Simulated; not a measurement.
Structure: a 6-atom cell of HfNBr started from a crystallographic database, at its r2SCAN+rVV10 minimum. It is orthorhombic, Pmmn (No. 59); a = 3.559 Å, b = 4.099 Å, c = 8.638 Å in the conventional setting, 21.00 Å³ an atom. Hf has 4 N at 2.12–2.13 Å and 2 Br at 2.73 Å; Br has 2 Hf at 2.73 Å; N has 4 Hf at 2.12–2.13 Å.

```
Hf Br N
1.0
     3.55866    0.00000    0.00000
     0.00000    4.09875    0.00000
     0.00000    0.00000    8.63782
Hf Br N
2 2 2
Direct
  0.00000 0.50000 0.09986
  0.50000 0.00000 0.90014
  0.50000 0.50000 0.33953
  0.00000 0.00000 0.66047
  0.50000 0.50000 0.96464
  0.00000 0.00000 0.03536
```

3 runs of the program on this cell differ in the functional (and in the settings that go with it). Levels are in eV from each run's valence top; v1 is the last filled band, c1 the first empty one.

Run A, mean stress +1.3 GPa (compression positive):
```tsv
point	v2	v1	c1	c2
Γ	-0.62	0.00	3.23	4.35
X	-1.36	-1.36	5.23	5.23
S	-1.83	-1.83	4.69	4.69
Y	-1.31	-1.31	4.30	4.30
```

Run B, mean stress +3.0 GPa (compression positive):
```tsv
point	v2	v1	c1	c2
Γ	-0.59	0.00	2.12	3.22
X	-1.25	-1.25	4.01	4.01
S	-1.72	-1.72	3.50	3.50
Y	-1.25	-1.25	3.12	3.12
```

Run C, mean stress +1.0 GPa (compression positive):
```tsv
point	v2	v1	c1	c2
Γ	-0.64	0.00	2.52	3.66
X	-1.33	-1.33	4.40	4.40
S	-1.75	-1.75	3.90	3.90
Y	-1.32	-1.32	3.52	3.52
```

Problem. Match the runs to PBE, r2SCAN, HSE06.

Solution. A is HSE06, B is PBE, C is r2SCAN. In order of the gap: PBE 2.12, r2SCAN 2.52, HSE06 3.23 eV.

Spin-unpolarised throughout; all numbers are computed.

Spin-orbit coupling is left out, which matters wherever the heavy atoms make up the band edges.

The stress of a hybrid is loosely converged in these runs.

The meshes of the hybrids are coarse, so their gaps aren't converged to the digits shown.

Run times: 5 timed runs behind this (inputs of 6 atoms) took 26 s to 3.3 min of wall time each (median 58 s), on one thread of AMD EPYC 7R13 (Zen 3), plus one NVIDIA H100 GPU for one of the runs. Among them: PBE band structure, 26 s on one thread; r2SCAN single point, 37 s on one thread; HSE06 single point, 2.9 min on one NVIDIA H100 GPU, with one thread; r2SCAN+rVV10 relaxation, 3.3 min on one thread. This isn't a like-for-like benchmark. The hosts were shared with other jobs. The program was a development build.
